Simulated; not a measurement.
InF₃ (started from an entry of an open crystallographic database) at its r2SCAN geometry, run at 3 levels of theory. No spin polarisation and no zero-point or thermal motion.

The LDA input:
```yaml
crystal:
  lattice:
    - [2.6485184856, 1.5291228606, 4.8669758869]
    - [-2.6485184856, 1.5291228606, 4.8669758869]
    - [0.0, -3.0582457213, 4.8669758869]
  atoms:
    - { symbol: In, position: [0.0, 0.0, 0.0] }
    - { symbol: In, position: [0.5, 0.5, 0.5] }
    - { symbol: F, position: [0.8829235505, 0.6170764495, 0.25] }
    - { symbol: F, position: [0.25, 0.8829235505, 0.6170764495] }
    - { symbol: F, position: [0.6170764495, 0.25, 0.8829235505] }
    - { symbol: F, position: [0.1170764495, 0.3829235505, 0.75] }
    - { symbol: F, position: [0.75, 0.1170764495, 0.3829235505] }
    - { symbol: F, position: [0.3829235505, 0.75, 0.1170764495] }
kpoints:
  mp_grid: { grid: [6, 6, 6] }
  band_path:
    path:
      - [0.0, 0.0, 0.0]
      - [0.5, 0.5, 0.5]
      - [0.7675258755, 0.2324741245, 0.5]
      - [0.5, -0.2324741245, 0.2324741245]
      - [0.5, 0.0, 0.0]
      - [0.3662370622, -0.3662370622, 0.0]
      - [0.6337629378, 0.0, 0.3662370622]
      - [0.5, 0.0, 0.5]
      - [0.0, 0.5, 0.5]
    npoints: 1
hamiltonian:
  xc: lda
scf:
  occupations: { method: fixed }
  n_extra_bands: 6
output:
  forces: true
  stress: true
  eigenvalues: true
```

Main results, then, where recorded, the levels near the gap in eV from the Fermi energy (columns number the bands from 0), one row a point of the path (Γ, T, H₂, H₀, L, S₀, S₂, F, F):
```
Crystal: 8 atoms, lattice volume = 118.265 Å³
Symmetry: 12 space group operations
Space group: R-3c (ITA 167)
```
```
Basis set: ecut = 420 eV, 2297 PW (Γ)
k-points: 32 of 216
SCF converged after 7 iterations
Free energy (F): -15679.860986 eV
Fermi energy:    0.905569 eV
--- Forces (eV/Å), atoms counted from 1 ---
  atom   1  In      0.00000      0.00000      0.00000
  atom   2  In      0.00000      0.00000      0.00000
  atom   3  F     -0.14032      0.00000      0.00000
  atom   4  F       0.07016    -0.12152      0.00000
  atom   5  F       0.07016      0.12152      0.00000
  atom   6  F       0.14032      0.00000      0.00000
  atom   7  F     -0.07016      0.12152      0.00000
  atom   8  F     -0.07016    -0.12152      0.00000
--- Stress (GPa, compression-positive) ---
       -3.439754       0.000000       0.000000
        0.000000      -3.439754       0.000000
        0.000000       0.000000      -3.806452
  P = ⅓ Tr σ = -3.5620 GPa (-35.620 kbar)
```
```tsv
band_29	band_30	band_31	band_32	band_33	band_34	band_35	band_36
-0.246	-0.150	-0.150	-0.055	-0.055	4.060	9.619	10.496
-0.609	-0.165	-0.165	-0.165	-0.165	6.525	6.525	11.601
-0.337	-0.211	-0.211	-0.103	-0.103	7.176	7.176	10.028
-0.337	-0.211	-0.211	-0.103	-0.103	7.176	7.176	10.028
-0.480	-0.257	-0.257	-0.150	-0.150	6.664	6.664	10.999
-0.267	-0.254	-0.201	-0.172	-0.056	6.918	7.333	9.882
-0.267	-0.254	-0.201	-0.172	-0.056	6.918	7.333	9.882
-0.348	-0.245	-0.225	-0.115	0.000	6.593	8.232	9.606
-0.348	-0.245	-0.225	-0.115	0.000	6.593	8.232	9.606
```

LDA gives an indirect gap of 4.06 eV, from F to Γ; the least direct gap is 4.11 eV at Γ.

HSE06. Against the first input these blocks differ (the band path and keys that only write files left aside):
```yaml
kpoints:
  mp_grid: { grid: [4, 4, 4] }
hamiltonian:
  xc: hse06
```

```
Basis set: ecut = 420 eV, 2297 PW (Γ)
k-points: 13 of 64
Exchange kernel: α = 0.2500, screened, ω = 0.2079 Å⁻¹, Wigner–Seitz truncation, v(0) = 1045.8867 eV·Å³, q-mesh 4×4×4
hybrid outer 1: dexx = +3.066e-2 eV, tail = 6.39e-5 eV
hybrid outer 2: dexx = +9.136e-7 eV, tail = 3.03e-8 eV, Δε = 3.69e-3 eV, ΔF = 1.07e-2 eV/Å
hybrid outer 3: dexx = +9.246e-10 eV, tail = 3.79e-10 eV, Δε = 7.87e-5 eV, ΔF = 1.48e-4 eV/Å
hybrid SCF converged: 3 outer / 13 inner (+2 warm-up)
Free energy (F): -16056.160641 eV
Fermi energy:    -0.264195 eV
--- Forces (eV/Å), atoms counted from 1 ---
  atom   1  In      0.00000      0.00000      0.00000
  atom   2  In      0.00000      0.00000      0.00000
  atom   3  F     -0.05838      0.00000      0.00000
  atom   4  F       0.02919    -0.05056      0.00000
  atom   5  F       0.02919      0.05056      0.00000
  atom   6  F       0.05838      0.00000      0.00000
  atom   7  F     -0.02919      0.05056      0.00000
  atom   8  F     -0.02919    -0.05056      0.00000
--- Stress (GPa, compression-positive) ---
        0.607058       0.000000       0.000000
        0.000000       0.607058       0.000000
        0.000000       0.000000       0.620051
  P = ⅓ Tr σ = 0.6114 GPa (6.114 kbar)
```
```tsv
band_29	band_30	band_31	band_32	band_33	band_34	band_35	band_36
-0.400	-0.227	-0.227	-0.018	-0.018	6.455	12.502	13.100
-0.708	-0.286	-0.286	-0.286	-0.286	9.029	9.029	14.265
-0.447	-0.373	-0.373	-0.167	-0.167	9.762	9.762	12.544
-0.447	-0.373	-0.373	-0.167	-0.167	9.762	9.762	12.544
-0.563	-0.414	-0.414	-0.271	-0.271	9.201	9.201	13.583
-0.415	-0.360	-0.332	-0.197	-0.141	9.479	9.933	12.382
-0.415	-0.360	-0.332	-0.197	-0.141	9.479	9.933	12.382
-0.487	-0.424	-0.352	-0.123	0.000	9.117	10.939	12.080
-0.487	-0.424	-0.352	-0.123	0.000	9.117	10.939	12.080
```

HSE06 gives an indirect gap of 6.46 eV, from F to Γ; the least direct gap is 6.47 eV at Γ. Least and direct gap differ so little that the kind isn't settled. The mean pressure at these positions is +0.6 GPa, compression counted positive. The stress of a hybrid is loosely converged here.

Question: Another run on the same cell gave
```
Basis set: ecut = 420 eV, 2297 PW (Γ)
k-points: 13 of 64
hybrid outer 1: dexx = +4.019e-2 eV, tail = 7.90e-5 eV
hybrid outer 2: dexx = +1.103e-6 eV, tail = 3.67e-8 eV, Δε = 4.27e-3 eV, ΔF = 9.74e-3 eV/Å
hybrid outer 3: dexx = +1.316e-9 eV, tail = 7.59e-10 eV, Δε = 7.90e-5 eV, ΔF = 1.02e-4 eV/Å
hybrid SCF converged: 3 outer / 13 inner (+2 warm-up)
Free energy (F): -16055.429552 eV
Fermi energy:    -0.671689 eV
--- Forces (eV/Å), atoms counted from 1 ---
  atom   1  In      0.00000      0.00000      0.00000
  atom   2  In      0.00000      0.00000      0.00000
  atom   3  F     -0.06210      0.00000      0.00000
  atom   4  F       0.03105    -0.05378      0.00000
  atom   5  F       0.03105      0.05378      0.00000
  atom   6  F       0.06210      0.00000      0.00000
  atom   7  F     -0.03105      0.05378      0.00000
  atom   8  F     -0.03105    -0.05378      0.00000
--- Stress (GPa, compression-positive) ---
        0.519502       0.000000       0.000000
        0.000000       0.519502       0.000000
        0.000000       0.000000       0.535292
  P = ⅓ Tr σ = 0.5248 GPa (5.248 kbar)
```
```tsv
band_29	band_30	band_31	band_32	band_33	band_34	band_35	band_36
-0.406	-0.234	-0.234	-0.018	-0.018	7.212	13.297	13.868
-0.718	-0.291	-0.291	-0.291	-0.291	9.805	9.805	15.050
-0.454	-0.381	-0.381	-0.171	-0.171	10.545	10.545	13.322
-0.454	-0.381	-0.381	-0.171	-0.171	10.545	10.545	13.322
-0.568	-0.422	-0.422	-0.276	-0.276	9.979	9.979	14.361
-0.424	-0.368	-0.339	-0.199	-0.145	10.260	10.715	13.161
-0.424	-0.368	-0.339	-0.199	-0.145	10.260	10.715	13.161
-0.496	-0.433	-0.360	-0.128	0.000	9.898	11.729	12.858
-0.496	-0.433	-0.360	-0.128	0.000	9.898	11.729	12.858
```
Which level of theory and mesh gave it?

Answer: It is PBE0, judged by the exchange loop and the size of the gap (a near hybrid could fit too), on 4×4×4; the blocks that differ from the first input, but for the band path:
```yaml
kpoints:
  mp_grid: { grid: [4, 4, 4] }
hamiltonian:
  xc: pbe0
```
With PBE0 the valence top lies at F and the conduction bottom at Γ, 7.21 eV higher; the smallest vertical gap, at Γ, is 7.23 eV. Least and direct gap differ so little that the kind isn't settled. With the atoms held, the mean pressure is +0.5 GPa (compression positive). The stress of a hybrid is loosely converged here.

The hybrids run on coarser meshes, which limits their stresses and small splittings of levels.

Totals of different functionals can't be compared.

Spin-orbit coupling is left out, which matters wherever the heavy atoms make up the band edges.

The meshes of the hybrids are coarse, so their gaps aren't converged to the digits shown.

Wall time of the runs with 8 atoms in the input: LDA single point, 3.1 s; PBE band structure, 4.3 s; PBE relaxation, 27 s; r2SCAN relaxation, 53 s; PBE0 single point, 97 s; HSE06 single point, 97 s. They ran on 4 threads of Arm Neoverse V1. Launch command: `dft run input.yaml --threads 4 --pin off --max-ram 7372MiB --backend cpu --events-out ev --progress --plain --runs-dir out`. Each time covers all that its run computed. The hosts were shared, so the times are rough. The program was a development build.
